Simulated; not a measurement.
**SnSeS under strain**

Method: DFT PBE, scalar-relativistic, plane waves, PAW. (420 eV cutoff, 9×9×4 k-mesh, Gaussian smearing of 0.02 eV, no spin polarisation)

Reference structure (relaxed):

```yaml
crystal:
  lattice:
    - [3.78828, 0.00000, 0.00000]
    - [-1.89414, 3.28074, 0.00000]
    - [0.00000, 0.00000, 6.90964]
  atoms:
    - { symbol: Sn, position: [0.33333, 0.66667, 0.00725] }
    - { symbol: Se, position: [0.00000, 0.00000, 0.77409] }
    - { symbol: S, position: [0.66667, 0.33333, 0.21866] }
```

Deformation: biaxial strain in the a-b plane, with the length and tilt of c and the atoms relaxed, all within the symmetry that the strain leaves. Energies are extrapolated to zero smearing. Gaps are Kohn–Sham gaps over the whole zone.

| strain (%) | ΔE (meV/atom) | a (Å) | b (Å) | c (Å) | gap (eV) |
| --- | --- | --- | --- | --- | --- |
| -3.0 | 19.5 | 3.675 | 3.675 | 7.165 | 0.69 |
| -2.0 | 8.3 | 3.713 | 3.713 | 7.112 | 0.77 |
| -1.0 | 2.0 | 3.750 | 3.750 | 7.057 | 0.85 |
| +0.0 | 0.0 | 3.788 | 3.788 | 6.910 | 0.92 |
| +1.0 | 2.0 | 3.826 | 3.826 | 6.908 | 0.98 |
| +2.0 | 7.8 | 3.864 | 3.864 | 6.827 | 1.04 |
| +3.0 | 17.0 | 3.902 | 3.902 | 6.781 | 1.08 |

(1) What stiffness (1/V) d²E/dε² at zero strain does a cubic fit over all points give?

(2) How does the free axis c answer a small strain?

(3) How fast does the gap move with strain on either side?

## Answers

(1) A cubic fit gives (1/V) d²E/dε² = 227 GPa at zero strain (twice the biaxial modulus).

(2) Between the innermost points its strain is -1.08 times the applied one.

(3) 70 meV per percent on the compressed side and 67 meV per percent on the stretched side; it is indirect at -1.0 %, indirect at zero and indirect at +1.0 %.

Cost: 14 of the runs behind this (inputs of 3 atoms) took 6.3 to 45 s of wall time each (median 17 s), on one thread (processor not recorded). Of these: PBE single point, 6.3 s; PBE cell relaxation (6 runs), 18 to 45 s each. This isn't a like-for-like benchmark. The program was a development build.
